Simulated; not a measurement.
# EuFe2As2 (I4/mmm): reference runs

How does EuFe2As2 come out in PBE? The cell is run as given.

All numbers are computed with an electronic-structure code; they aren't measurements. Logs are shortened: lines on timing, memory, paths and dates and some standing lists are left out, and cuts for length are marked.

### 1 The crystal as given

The structure is tetragonal, space group I4/mmm (No. 139). Conventional cell: a = 3.906 Å, b = 3.906 Å, c = 12.125 Å, α = 90.00°, β = 90.00°, γ = 90.00°. Eu (site symmetry 4/mmm) is surrounded by 8 As at 3.23 Å and 8 Fe at 3.61 Å. As (site symmetry 4mm) has 4 Fe at 2.38 Å as nearest neighbours. Around Fe (site symmetry -4m2) lie 4 As at 2.38 Å.

### 2 Single point, PBE, collinear spin, ferromagnetic start

Contents of input.yaml:

```yaml
crystal:
  lattice:
    - [-1.9531, 1.9531, 6.06235]
    - [1.9531, -1.9531, 6.06235]
    - [1.9531, 1.9531, -6.06235]
  atoms:
    - { symbol: Eu, position: [0.0, 0.0, 0.0], spin: 7.0 }
    - { symbol: As, position: [0.6375, 0.6375, 0.0] }
    - { symbol: As, position: [0.3625, 0.3625, 0.0] }
    - { symbol: Fe, position: [0.75, 0.25, 0.5], spin: 3.0 }
    - { symbol: Fe, position: [0.25, 0.75, 0.5], spin: 3.0 }
hamiltonian:
  xc: pbe
  pseudopotentials: { kind: paw }
magnetization:
  spin_polarized: true
kpoints:
  mp_grid: { grid: [10, 10, 10] }
scf:
  occupations: { method: fermi_dirac, width: 0.05 }
output:
  forces: true
  stress: true
  eigenvalues: true
  write_density: true
  write_potential: true
  elf: true
  volumetric_format: npy
```

Potentials or basis: built-in PAW.

On the command line:

```console
$ dft run input.yaml --threads 2 --pin off --max-ram 5120MiB --backend cpu --events-out ev --progress --plain --runs-dir out
```

Standard output:

```text
Warning: RAYON_NUM_THREADS=2 ignored (pool sized by the plan → 2); use --threads N
basis.fft_grid_basis auto: the FFT boxes are laid along the combinations [[1, -1, 0], [0, 1, 0], [1, 0, 1]] of the cell's own vectors, 5.524, 6.662 and 3.906 Å long. The dense box has 40×45×27 points. Along the cell's own vectors, as sized, it would have 45×45×45, 1.88 times as many. Of the 16 symmetry operations that the crystal satisfies within crystal.symmetry.tolerance (time reversal apart; of a slab, those that keep its plane) the dense box along the cell's own vectors carries 16, and the one as laid loses 14 of those. basis.fft_grid_basis: typed keeps the cell's own vectors: state it where this run's energies or levels are differenced outside the engine with another run's, or held beside a run that keeps those vectors. Those combinations have planes normal to reciprocal vector 3, as the cell's own vectors have. Each planar average written beside output.write_density, output.write_potential has a row for each plane of the box: 27. The volumetric files lie along those combinations, not along the cell's own vectors: a cube or XSF file states them, and fields.json those of NumPy files.
Engine: dft, x86_64-unknown-linux-gnu
Pseudopotentials: kind: paw
Pseudopotential: Eu, paw, valence charge 17, recommended cutoff 420 eV (normal), Eu.paw
Pseudopotential: As, paw, valence charge 15, recommended cutoff 420 eV (normal), As.paw
Pseudopotential: Fe, paw, valence charge 16, recommended cutoff 420 eV (normal), Fe.paw
Functional definition: PBE
  parameter kappa = 0.804
  parameter beta = 0.06672455060314922
  exchange = pbe_x(kappa = kappa, mu = beta*pi^2/3)
  correlation = pbe_c(beta = beta)
Crystal: 5 atoms, lattice volume = 92.502 Å³
Basis set: ecut = 420 eV, 1849 PW (Γ), FFT grids on a1−a2, a2, a1+a3, exchange–correlation on 80×90×54 points (8 copies of the dense FFT grid, shifted against one another)
Bands: 56, of which v1, the nominal top of the filled ones, is band 40 counted from 1 (39 counted from 0)
Symmetry: 16 space group operations
Space group: I4/mmm (ITA 139), of the structure as read, at distance tolerance 4.5e-5 Å
Magnetic group: BNS 139.531 (UNI 1191), of the structure as read, at distance tolerance 4.5e-5 Å
k-points: 102 of 1000
Non-local potential: Eu, projectors of the file, l = 0: 3, l = 1: 2, l = 2: 2, l = 3: 3
Non-local potential: As, projectors of the file, l = 0: 2, l = 1: 2, l = 2: 3, l = 3: 1
Non-local potential: Fe, projectors of the file, l = 0: 3, l = 1: 2, l = 2: 3, l = 3: 1
PAW form: soft (Blöchl's): semilocal exchange-correlation on the pseudo side does not see the compensation charge
PAW one-centre angular grid: Eu, 590 points (default); XC on 64 Gauss nodes
PAW one-centre angular grid: As, 590 points (default); XC on 64 Gauss nodes
PAW one-centre angular grid: Fe, 590 points (default); XC on 64 Gauss nodes
Initial density: superposition of atomic densities (chi_scale 0.1, normalization cell)
Starting moments: Σ|m| = 13 μB on 3 of 5 sites
Initial wavefunctions: pseudopotential atomic-orbital guess
Functional: x = pbe(κ = 0.804, μ = 0.2195149727645171), c = pbe(β = 0.06672455060314922)
iter 1 solved again at ethr=1.46e-3 eV; its pass at ethr=3.10e-3 eV (dr2=1.15e0 eV) is discarded
SCF iter   1: F=—  HF=-27440.181184 eV  |F-HF|=—  |Δ(HF+E_count)|=         —  Δρ=3.71e-2 (↑3.71e-2 ↓2.44e-2)  dr2=1.16e0  dr2_m=5.32e-1  M=11.624 μB ∫|m|=11.889 μB  β_m=0.30  ethr=1.46e-3  ⟨swp⟩=1.3  Hψ=52483  notcnv=0
Mixer restart at iter 1: flushing history
preconditioner: auto → Kerker (q_TF=auto, 2.657 Å⁻¹)  [metal: Δε(μ)=0.001 eV  Ē_g=9.626 eV  σ=0.050 eV  W_gap=0.01  n_scr=32 (ndim 8)  ℏωp=24.7 eV  f_vac=0.000  D(μ)=8.17/eV (n_scr^D=118)]
spin=Collinear: Kerker preconditioning applied to the charge; magnetization (m = ρ↑ − ρ↓) channel mixes plain (no charge-response kernel on spin).
[... 28 lines left out ...]
SCF iter  27: F=—  HF=-27442.473200 eV  |F-HF|=—  |Δ(HF+E_count)|=  6.80e-10  Δρ=2.68e-6 (↑2.63e-6 ↓2.68e-6)  dr2=2.58e-8  dr2_m=1.82e-9  M=8.444 μB ∫|m|=8.782 μB  β_m=0.55  ethr=1.11e-10  ⟨swp⟩=1.3  Hψ=11628  notcnv=0  defer=863
SCF iter  28: F=-27442.473200 eV  HF=-27442.473200 eV  |F-HF|=9.46e-8  |Δ(HF+E_count)|=   3.63e-9  Δρ=5.92e-6 (↑5.92e-6 ↓5.81e-6)  dr2=9.78e-8  dr2_m=1.12e-8  M=8.444 μB ∫|m|=8.782 μB  ethr=3.27e-11  ⟨swp⟩=12.3  Hψ=81056  notcnv=0
SCF 1 converged in 28 iterations: F = -27442.473200 eV  dr2 = 9.78e-8
Initial density: read from a saved state, or passed on in memory by an earlier SCF of this step, an earlier step, the calling program or the single point that the run made first
Starting moments: Σ|m| = 13 μB on 3 of 5 sites; this step starts from the density that it was given
Initial wavefunctions: those read from a saved state, or passed on in memory by an earlier step or the calling program
iter 1 solved again at ethr=1.24e-10 eV; its pass at ethr=1.27e-6 eV (dr2=9.78e-8 eV) is discarded
SCF iter   1: F=—  HF=-27442.473200 eV  |F-HF|=—  |Δ(HF+E_count)|=         —  Δρ=5.92e-6 (↑5.92e-6 ↓5.81e-6)  dr2=9.78e-8  dr2_m=1.12e-8  M=8.444 μB ∫|m|=8.782 μB  ethr=1.24e-10  ⟨swp⟩=1.0  Hψ=47286  notcnv=0
preconditioner: auto → Kerker (q_TF=auto, 2.657 Å⁻¹)  [metal: Δε(μ)=0.004 eV  Ē_g=9.363 eV  σ=0.050 eV  W_gap=0.02  n_scr=32 (ndim 8)  ℏωp=24.7 eV  f_vac=0.000  D(μ)=5.39/eV (n_scr^D=54)]
spin=Collinear: Kerker preconditioning applied to the charge; magnetization (m = ρ↑ − ρ↓) channel mixes plain (no charge-response kernel on spin).
SCF iter   2: F=—  HF=-27442.469707 eV  |F-HF|=—  |Δ(HF+E_count)|=   3.49e-3  Δρ=1.30e-2 (↑5.58e-3 ↓1.30e-2)  dr2=6.79e-1  dr2_m=5.17e-2  M=10.470 μB ∫|m|=10.944 μB  ethr=1.27e-6  ⟨swp⟩=2.0  Hψ=57757  notcnv=0
SCF iter   3: F=—  HF=-27442.387662 eV  |F-HF|=—  |Δ(HF+E_count)|=   8.20e-2  Δρ=5.58e-3 (↑5.58e-3 ↓5.21e-3)  dr2=8.77e-2  dr2_m=7.74e-3  M=10.494 μB ∫|m|=10.959 μB  ethr=1.27e-6  ⟨swp⟩=2.0  Hψ=39844  notcnv=0
SCF iter   4: F=—  HF=-27442.473199 eV  |F-HF|=—  |Δ(HF+E_count)|=   8.55e-2  Δρ=2.94e-4 (↑2.94e-4 ↓2.73e-4)  dr2=1.23e-4  dr2_m=3.99e-5  M=8.449 μB ∫|m|=8.790 μB  ethr=1.27e-6  ⟨swp⟩=1.1  Hψ=30030  notcnv=0
an SCF towards Hund's moment on open shells that bore less, with the run's symmetry operations kept, reached no lower state that the run goes on to. This is no proof of a minimum
SCF converged after 28 iterations
Magnetization: 8.4441 μB (43.7220 up, 35.2780 down)
Absolute magnetization: 8.7775 μB (∫|ρ↑−ρ↓|, with the PAW one-centre terms)
Spin contamination: 0.0566 ħ² per cell (⟨S²⟩ above its minimum at these occupations)
Per-site moments (μB) at R_I (Å): [(6.778587107478257, 1.3308208867409494), (-0.054371599466496945, 0.9826832312013855), (-0.05437159946649653, 0.9826832312013852), (0.761042496322344, 0.9826832312013852), (0.7610424963223438, 0.9826832312013852)]
Free energy (F): -27442.473200 eV
Harris-Foulkes:  -27442.473200 eV  (|F-HF|=9.46e-8)
Internal energy: -27442.427315 eV  (E = F + TS)
E sigma→0 (E₀):  -27442.450258 eV
Entropy (-TS):   -0.045884 eV (-9.177 meV/atom)
Fermi energy:    13.891895 eV
--- Per-component energies (eV) ---
  E_band       = -892.958137
  E_kinetic    = 1266.821750
  E_local      = -10793.944975  (includes V_loc(G=0)·N_el)
  E_nonlocal   = -434.912506
  E_hartree    = 5046.514524
  E_xc         = -573.908967
  E_vxc        = -668.438625  (∫ρ·V_xc dr)
  E_paw        = -12790.026536  (= ΣΔE_a)
  E_vpaw       = -355.533290  (= ΣTr[D̂ρ^β])
  E_aug_tail   = 0.001614  (compensation charges beyond the density's cutoff)
  E_ewald      = -9162.972219
  E_smearing   = -0.045884  (= −TS)
  E_closure    = -0.000000  (closes the sum)
  Σ components = -27442.473200   (vs F -27442.473200, Δ=0.00e0)
--- Forces (eV/Å), atoms counted from 1 ---
  atom   1  Eu     0.00000000    -0.00000000     0.00000000
  atom   2  As     0.00000000    -0.00000000     0.66499762
  atom   3  As     0.00000000    -0.00000000    -0.66499762
  atom   4  Fe     0.00000000    -0.00000000     0.00000000
  atom   5  Fe     0.00000000     0.00000000     0.00000000
  max |Σ_I F_I| component: 1.11e-16 eV/Å
--- Stress (GPa, compression-positive) ---
       -6.057228       0.000000       0.000000
        0.000000      -6.057228       0.000000
        0.000000       0.000000      -5.847188
  P = ⅓ Tr σ = -5.9872 GPa (-59.872 kbar)
--- Band table (eV; the first three rows and the last of 204) ---
  k-point 0 ↑: bands = ["-73.2086", "-73.1928", "-39.3583", "-39.3583", "-39.2775", "-39.2775", "-39.2420", "-39.2238", "-27.5173", "-21.6607", "-21.6607", "-21.6594", "-21.6594", "-21.6517", "-21.6501", "-21.6482", "-21.6463", "-21.6385", "-21.6374", "-6.2468", "-6.2120", "-6.2120", "1.3350", "3.1324", "8.0378", "10.1735", "10.3301", "10.3301", "11.2840", "11.2840", "11.3840", "12.5825", "12.7265", "13.3533", "13.3570", "13.3570", "13.3819", "13.3819", "13.4630", "13.5037", "13.5484", "13.5484", "13.5545", "13.6797", "14.2167", "15.9476", "15.9476", "16.0511", "16.6815", "17.6986", "17.8281", "18.4888", "18.6152", "18.6152", "18.9540", "21.9501"]
  k-point 1 ↑: bands = ["-73.2078", "-73.1935", "-39.3593", "-39.3499", "-39.2863", "-39.2768", "-39.2411", "-39.2247", "-27.5151", "-21.6609", "-21.6607", "-21.6596", "-21.6594", "-21.6516", "-21.6498", "-21.6480", "-21.6462", "-21.6385", "-21.6375", "-6.2421", "-6.2378", "-6.2341", "1.4863", "3.1296", "8.2389", "10.0268", "10.2494", "10.3477", "10.8524", "11.3028", "11.4652", "12.6023", "12.7424", "13.1387", "13.2390", "13.2664", "13.3762", "13.3966", "13.5016", "13.5244", "13.5245", "13.5455", "13.5480", "13.6832", "14.2745", "14.9388", "16.2063", "16.4805", "16.6857", "17.8302", "17.8889", "18.5050", "18.5265", "19.5796", "19.8404", "21.8139"]
  k-point 2 ↑: bands = ["-73.2058", "-73.1955", "-39.3619", "-39.3278", "-39.3091", "-39.2748", "-39.2387", "-39.2268", "-27.5094", "-21.6615", "-21.6608", "-21.6602", "-21.6594", "-21.6513", "-21.6489", "-21.6476", "-21.6459", "-21.6385", "-21.6378", "-6.3119", "-6.2913", "-6.2152", "1.8773", "3.1415", "8.6604", "9.5024", "9.9891", "10.4029", "10.4533", "11.2759", "11.6341", "12.5246", "12.7110", "12.7463", "13.0125", "13.0244", "13.3911", "13.4103", "13.5004", "13.5173", "13.5278", "13.5400", "13.5608", "13.6461", "14.2983", "14.3665", "16.0456", "16.7519", "16.8185", "17.4256", "18.1394", "18.2971", "19.0066", "20.5890", "21.1114", "21.2529"]
  k-point 101 ↓: bands = ["-72.3410", "-72.3246", "-38.5200", "-38.5200", "-38.4354", "-38.4354", "-38.3786", "-38.3596", "-24.4610", "-21.6734", "-21.6734", "-21.6717", "-21.6717", "-21.6667", "-21.6611", "-21.6609", "-21.6585", "-21.6514", "-21.6507", "-4.0398", "-3.8967", "-3.8967", "1.9370", "2.3388", "9.2295", "10.1315", "10.6885", "10.6885", "11.5072", "11.5072", "11.7748", "12.8838", "13.0811", "14.1516", "14.2897", "14.3504", "14.3504", "14.7395", "15.4275", "16.3373", "16.3373", "17.3648", "17.4975", "17.8913", "17.8913", "18.0626", "18.2813", "18.3110", "18.3110", "18.8312", "19.2033", "19.6419", "19.9572", "19.9572", "20.0716", "20.7750"]
```

Run time: 3.5 min. Hardware: 2 threads of Intel Xeon at 2.60GHz (Ice Lake), shared host; peak memory 2.9 GiB.

Results:

```
Free energy            : -27442.4732 eV
Pressure               : -6.0 GPa
Largest force          : 0.665 eV/Å
Band gap on the k mesh : none (metal or under the smearing width)
Net moment             : 8.44 μB per cell
Absolute moment        : 8.78 μB per cell
Site moments           : Eu +6.78; As -0.05; Fe +0.76 μB
```

Forces on the atoms (eV/Å):
```
Eu   0.000  0.000  0.000
As   0.000  0.000  0.665
As   0.000  0.000 -0.665
Fe   0.000  0.000  0.000
Fe   0.000  0.000  0.000
```

Levels at points of the mesh, in eV from the Fermi level:
Spin up:
```
              k point  band 40  band 41  band 42  band 43  band 44  band 45  band 46  band 47  band 48  band 49
   (0.00, 0.00, 0.00)    -0.39    -0.34    -0.34    -0.34    -0.21     0.32     2.06     2.06     2.16     2.79
  (0.00, 0.00, -0.50)    -0.46    -0.39    -0.37    -0.36    -0.33    -0.11     0.52     0.55     2.81     3.98
  (0.00, -0.50, 0.00)    -0.38    -0.36    -0.35    -0.34     0.16     0.34     0.85     1.93     2.30     2.94
(-0.50, -0.50, -0.50)    -0.46    -0.38    -0.03    -0.03     0.19     0.32     0.64     1.77     1.77     2.80
```
Spin down:
```tsv
k point	band 34	band 35	band 36	band 37	band 38	band 39
(0.00, 0.00, 0.00)	0.30	0.30	0.37	0.73	0.85	2.29
(0.00, 0.00, -0.50)	-1.01	-0.35	-0.20	0.11	0.11	1.02
(0.00, -0.50, 0.00)	-0.64	-0.60	-0.49	0.76	0.98	1.20
(-0.50, -0.50, -0.50)	0.26	0.40	0.46	0.46	0.85	1.54
```

Caveat: spin-orbit coupling is left out, which moves the levels of the heavy elements; without U or exact exchange the f levels are misplaced, which can close gaps and shift moments and volumes; only a ferromagnetic start was run, and an antiferromagnetic order may lie lower in energy.
